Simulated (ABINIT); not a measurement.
CeO2:

```
Ce O
1.0
     0.00000    2.70365    2.70365
     2.70365    0.00000    2.70365
     2.70365    2.70365    0.00000
Ce O
1 2
Direct
  0.00000 0.00000 0.00000
  0.75000 0.75000 0.75000
  0.25000 0.25000 0.25000
```

Base run:

- Program: ABINIT 10.8.3 (patched build)
- Functional: LDA
- Potentials or basis: JTH PAW LDA v2.0
- Cutoff: 680 eV
- k mesh: 7 × 7 × 7
- Occupations: fermi-dirac, width 0.05 eV
- Spin: collinear spin, ferromagnetic start
- Starting moments: [1.0, 0.0, 0.0] μB

Its results: band gap on the k mesh 1.94 eV, indirect (least direct gap 1.99 eV); pressure -2.3 GPa; net moment 0.00 μB per cell.

After a change of settings the same cell gave: band gap on the k mesh 2.06 eV, indirect (least direct gap 2.12 eV); pressure -2.3 GPa; net moment 0.00 μB per cell. Which change was it?
A. k mesh from 7 × 7 × 7 to 4 × 4 × 4
B. functional from LDA to PBE; potentials or basis from JTH PAW LDA v2.0 to JTH PAW PBE v2.0
C. k mesh from 7 × 7 × 7 to 5 × 5 × 5
D. functional from LDA to PBEsol; potentials or basis from JTH PAW LDA v2.0 to JTH PAW PBE v2.0

C.

Caveats: the magnetic or orbital state may not be the lowest; small starting moments can end in a higher magnetic state in this program; spin-orbit coupling is left out, which moves the levels of the heavy elements; an odd mesh through Γ misses points on the zone boundary, where band edges often lie; without U or exact exchange the f levels are misplaced, which can shift volumes.

Not every run made on this cell is shown here.

Wall times with 3 atoms in the input: LDA single point (3 runs), 67 s to 3.3 min each; PBE single point, 3.4 min; PBEsol single point, 4.6 min. They ran on one thread of Arm Neoverse V1. Launch command: `abinit run.abi > log 2>&1`. Each time covers all that its run computed. The hosts were shared with other jobs.
